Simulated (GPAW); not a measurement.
ZnAg in GPAW: convergence with basis set

Input of the first run (basis set lcao:sz(dzp)); the others differ in this setting and in those tied to it:

run.py

```python
from ase import Atoms
from ase.dft.bandgap import bandgap
from ase.io import write
from gpaw import GPAW

atoms = Atoms(['Ag', 'Zn'],
              cell=[[3.156, 0.0, 0.0],
                    [0.0, 3.156, 0.0],
                    [0.0, 0.0, 3.156]],
              scaled_positions=[[0.0, 0.0, 0.0],
                                [0.5, 0.5, 0.5]],
              pbc=True)

calc = GPAW(mode='lcao',
            h=0.16,
            basis='sz(dzp)',
            xc='LDA',
            kpts={'size': (8, 8, 8), 'gamma': True},
            occupations={'name': 'fermi-dirac', 'width': 0.05},
            convergence={'density': 1e-05, 'energy': 1e-05},
            maxiter=100,
            txt='gpaw.txt')
atoms.calc = calc
energy = atoms.get_potential_energy()
forces = atoms.get_forces()
calc.write('gs.gpw')
write('result.traj', atoms)
print(f'Energy: {energy:.6f} eV')
print('Forces (eV/A):')
print(forces.round(4))
print('Fermi level:', round(calc.get_fermi_level(), 4), 'eV')
print(f'Gap: {bandgap(calc)[0]:.4f} eV, direct: {bandgap(calc, direct=True)[0]:.4f} eV')
```

Potentials or basis: the program's PAW data sets (release 1.2.1) made for this functional, lcao:sz(dzp).

Launch:

```sh
$ OMP_NUM_THREADS=1 python run.py
```

Hardware: 1 thread of Arm Neoverse V1, on a shared host.

```csv
basis set,"energy less the tightest run, at zero smearing (meV/atom)",SCF cycles,CPU time (s),peak memory (GiB)
lcao:sz(dzp),539.21,9,390,0.23
lcao:szp(dzp),476.29,9,580,0.25
lcao:dz(dzp),272.57,9,580,0.28
lcao:dzp,253.95,9,820,0.31
fd,-10.31,13,110,0.41
pw,0.00,10,20,0.15
```

Not settled before the last step: the energy (to 1 meV/atom). The tightest run that finished is the yardstick and may itself not be fully converged.
